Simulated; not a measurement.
# One structure, 4 elements: SiF2, GeF2, SnF2, PbF2

Plane-wave DFT with scalar-relativistic PAW potentials, cutoff 420 eV, Γ-centred meshes chosen by cell and gap, Gaussian smearing with energies taken to zero width. Every cell was relaxed (cell and atoms) in a run of its own, within the symmetry of its start. Functional: PBE.

All members share space group P4_2/mnm and the same sites; only the element on one set of sites changes (Si, Ge, Sn, Pb). Members needn't be the stable form of their composition. Energies over the elements, where given, are against the elements' standard states in the same functional (H₂, N₂, O₂ and halogens uncorrected, Hg as a solid). The first member:

Space group P4_2/mnm (No. 136). a = 5.074 Å, b = 5.074 Å, c = 3.494 Å, α = 90.00°, β = 90.00°, γ = 90.00°
```tsv
atom	site	symmetry	x	y	z
Si	2a	m.mm	0.0000	0.0000	0.0000
F	4f	m.2m	0.2862	0.2862	0.0000
```

```tsv
compound	V (Å³/atom)	a (Å)	c (Å)	gap on mesh (eV)	energy over elements (eV/atom)
SiF2	14.99	5.074	3.494	1.79	-1.650
GeF2	16.22	5.231	3.556	3.01	-1.944
PbF2	21.26	5.682	3.951	3.78	-2.323
```

Problem. Predict the member with Sn.

Solution. V (Å³/atom) 19.85, a (Å) 5.552, c (Å) 3.864, gap on mesh (eV) 2.73, energy over elements (eV/atom) -2.178. Interpolating linearly in period between Ge and Pb would give 18.74 Å³/atom (5.6 % too small) and a gap of 3.40 eV, with -2.133 eV/atom over the elements. Over the whole series the volume grows at each step down the group; the gap has no steady trend; binding against the elements strengthens.

Spin-orbit coupling is left out, which matters for the bands of heavy elements. For Tl, Pb and Bi spin-orbit coupling shifts energies too.

Time and hardware: 9 timed runs behind this took 1.4 to 35 s of wall time each (median 6.6 s), on one thread of various Intel Xeon processors (where recorded). Launch command of the longest: `dft run input.yaml --threads 1 --pin off --max-ram 2560MiB --backend cpu --events-out ev --progress --plain --runs-dir out`. Some hosts were shared with other jobs. The program was a development build.
